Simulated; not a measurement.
Input and command of a plane-wave DFT calculation:

```yaml
crystal:
  lattice:
    - [3.385623568, 0.0, 0.0]
    - [-1.692811784, 2.9320360176, 0.0]
    - [0.0, 0.0, 18.2460218937]
  atoms:
    - { symbol: Cr, position: [0.3333333333, 0.6666666667, 0.0], spin: 3.0 }
    - { symbol: Te, position: [0.6666666667, 0.3333333333, 0.907576148] }
    - { symbol: Te, position: [0.6666666667, 0.3333333333, 0.092423852] }
basis:
  ecutwfc: 420
kpoints:
  mp_grid: { grid: [6, 6, 1] }
hamiltonian:
  xc: pbesol
scf:
  occupations: { method: gaussian, width: 0.1 }
  lower_state_search: "off"
output:
  forces: true
  stress: true
  eigenvalues: true
  populations: true
magnetization:
  spin_polarized: true
```

```bash
dft run input.yaml --threads 1 --pin off --max-ram 2560MiB --backend cpu --events-out ev --progress --plain --runs-dir out
```

Processor: Arm Neoverse V2, 1 thread, on a host shared with other jobs.

Q: How long does it run, and how much memory does it take?

A: About 52 s on 1 thread of Arm Neoverse V2, on a shared host, peak memory 0.47 GiB. It solves 30 bands at 7 k points (the mesh reduced by symmetry) with about 3529 plane waves, in 41 SCF iterations.
